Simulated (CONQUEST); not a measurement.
# SiC (Moissanite 3C) under changes of volume

One of the cells (10.346 Å³/atom); the others are scaled copies at fixed shape and fractional positions:

```
Si C
1.0
     3.08157    0.00000    0.00000
     0.00000    3.08157    0.00000
     0.00000    0.00000    4.35800
Si C
2 2
Cartesian
  0.0000 0.0000 0.0000
  1.5408 1.5408 2.1790
  0.0000 1.5408 1.0895
  1.5408 0.0000 3.2685
```

| Property | Result |
| --- | --- |
| Program | CONQUEST 1.3 |
| Functional | PBEsol |
| Potentials or basis | PseudoDojo NC PBEsol, DZP, grid of 32 × 32 × 48 points |
| k mesh | 9 × 9 × 6 |
| Occupations | fermi-dirac, width 0.05 eV |
| Spin | no spin polarisation |

```tsv
volume (Å³/atom)	energy over the lowest point (meV/atom)	pressure (GPa)	gap on the mesh (eV)
9.725	?	?	?
9.932	20.10	12.7	1.16
10.139	7.17	7.4	1.18
10.346	0.65	2.8	1.20
10.553	0.00	-1.5	1.21
10.760	4.22	-5.2	1.23
10.967	13.27	-8.8	1.25
```

Question: What does the run at 9.725 Å³/atom give?

Answer: Energy over the lowest point 40.17 meV/atom; pressure 18.3 GPa; gap on the mesh 1.14 eV.

Worked out: A Birch-Murnaghan fit of order 3 (a polynomial in V^(-2/3)) to the other rows has its minimum at 10.48 Å³/atom with B0 = V·E''(V) = 209 GPa and B' = 4.6. It gives 40.19 meV/atom at 9.725 Å³/atom, against the run's 40.17, and -dE/dV = 18.5 GPa, against 18.3. A straight line through the other rows of the gap, of slope 0.879 eV per unit of ln V, extrapolates to 1.14 eV, against the run's 1.14.

Energies are extrapolated to zero smearing.

Caveats: an odd mesh through Γ misses points on the zone boundary, where band edges often lie; the basis of atomic orbitals isn't converged, which shifts pressures, moduli and gaps; the run breaks the cell's symmetry a little (some runs).

Timing: 7 timed runs behind this (PBEsol equation of state) needed 96 s to 1.8 min of wall time each (median 1.7 min), on one thread of AMD EPYC 7R43 (Zen 3). Launch command: `OMP_NUM_THREADS=1 Conquest`. The hosts were shared, so the times are rough.
